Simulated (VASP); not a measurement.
Runs of VASP 6.6.1 on SBr. The structure is orthorhombic, space group Aea2 (No. 41). The conventional cell has a = 13.490 Å, b = 6.788 Å, c = 5.245 Å, α = 90.00°, β = 90.00°, γ = 90.00°. Br (site symmetry 1) has 1 S at 2.24 Å as nearest neighbours. Around S (site symmetry 1) lie 1 S at 1.95 Å and 1 Br at 2.24 Å. 

| task | level | cell | k mesh | cutoff (eV) | smearing | supercell matrix | temperature | other keys | mesh quality | gap on the mesh (eV) | pressure (GPa) | largest force (eV/Å) |
| --- | --- | --- | --- | --- | --- | --- | --- | --- | --- | --- | --- | --- |
| density of states | TPSS+D2 | as given | 2 × 7 × 7 | 520 | tetrahedron | - | - | - | not flagged | 2.32 | (c) | 0.52 |
| density of states | r2SCAN+D4 | as given | 2 × 7 × 7 | 520 | tetrahedron | - | - | - | not flagged | (b) | 0.3 | 0.49 |
| band structure | PBEsol+rVV10 | as given | 2 × 7 × 7 | 520 | methfessel-paxton 0.02 eV | - | - | ISMEAR = 1; SIGMA = 0.02 | not flagged | 2.11 | (a) | 0.42 |
| electric field gradients | MS2 | cell strained at random at fixed volume | 2 × 7 × 7 | 520 | gaussian 0.01 eV | - | - | - | not flagged | 2.49 | 1.4 | 1.07 |

Alike in all rows: potentials or basis VASP PAW PBE potentials, release 64 (Br, S); no spin polarisation.

**Question.** Fill in the values left out.

**Answer.** (a) 0.2; (b) 2.43; (c) 1.1.

Caveats: the PAW data sets were made with another functional, which shifts forces and pressure a little; an odd mesh through Γ misses points on the zone boundary, where band edges often lie (some runs).

A k mesh can miss the band edges, and the runs leave out spin-orbit coupling on Br.

Runs at the PBE level aren't shown here.

Cost: 4 timed runs behind this (inputs of 8 atoms) took 12 to 26 min of wall time each, on one MPI rank of Intel Xeon Platinum 8488C (Sapphire Rapids). Launch command: `mpirun -np 1 vasp_std > vasp.out`. The hosts were shared, so the times are rough.
